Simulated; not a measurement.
Task: a convergence test of the k-point mesh of Ca₃GeO, space group Pm-3m, with the DFT code, driven from Python. Give the script and its output. Level of theory (first run): PBEsol, PAW, cutoff 420 eV, 2×2×2 k-points, cold smearing of 0.1 eV. The script varies mesh: (2, 2, 2), (3, 3, 3), (4, 4, 4), (5, 5, 5), (6, 6, 6).

```xyz
5
Lattice="4.7280 0.0000 0.0000 0.0000 4.7280 0.0000 0.0000 0.0000 4.7280" Properties=species:S:1:pos:R:3 pbc="T T T"
Ca    2.3640    2.3640    0.0000
Ca    0.0000    2.3640    2.3640
Ca    2.3640    0.0000    2.3640
Ge    0.0000    0.0000    0.0000
O     2.3640    2.3640    2.3640
```

The script, `kconv_ca3geo.py`:
```python
"""Convergence of Ca3GeO with the k-point mesh."""

import warnings

import dft as az
from tabulate import tabulate

warnings.simplefilter("ignore", az.DeckWarning)

lattice = az.Lattice.of(
    (4.728, 0.0, 0.0),
    (0.0, 4.728, 0.0),
    (0.0, 0.0, 4.728),
)
sites = [
    ("Ca", (0.5, 0.5, 0.0)),
    ("Ca", (0.0, 0.5, 0.5)),
    ("Ca", (0.5, 0.0, 0.5)),
    ("Ge", (0.0, 0.0, 0.0)),
    ("O", (0.5, 0.5, 0.5)),
]
crystal = az.Crystal(lattice=lattice)
for symbol, position in sites:
    crystal = crystal.atom(symbol, position)

setup = (
    crystal.calculation()
    .functional("pbesol")
    .basis(420)
    .occupations("cold", width=0.1)
    .initial_density(normalization="cell")
)

rows = []
for value in [(2, 2, 2), (3, 3, 3), (4, 4, 4), (5, 5, 5), (6, 6, 6)]:
    r = setup.kpoints(mesh=value).run(threads=1, backend="cpu").report
    rows.append((value, r["free_energy_ev"] / len(r["lattice"]["sites"]), r["n_iterations"], r["n_kpoints"]))

print(tabulate(rows, headers=["mesh", "F/atom (eV)", "iterations", "k-points"], floatfmt=".4f", tablefmt="simple"))

# differences from the last row
for row in rows[:-1]:
    shift = 1000 * (row[1] - rows[-1][1])
    print(f"{row[0]}: {shift:+.2f} meV/atom" + ("  (within 1 meV)" if abs(shift) < 1 else ""))
```

`python kconv_ca3geo.py` gives:
```text
mesh         F/atom (eV)    iterations    k-points
---------  -------------  ------------  ----------
(2, 2, 2)     -2040.0387             9           4
(3, 3, 3)     -2040.1927             9           4
(4, 4, 4)     -2040.2127            10          10
(5, 5, 5)     -2040.2190            10          10
(6, 6, 6)     -2040.2212            10          20
(2, 2, 2): +182.55 meV/atom
(3, 3, 3): +28.52 meV/atom
(4, 4, 4): +8.50 meV/atom
(5, 5, 5): +2.23 meV/atom
```

Cold and Methfessel-Paxton smearing aren't meant for a gap as narrow as their width. The starting cell is as deposited in a crystallographic database; the results hold for this polymorph, which needn't be the stable one. Shifts are counted from the finest mesh, which is itself no proven limit. Finished in 18 s on 1 thread of Arm Neoverse N1 (shared host), peak memory 0.41 GiB.
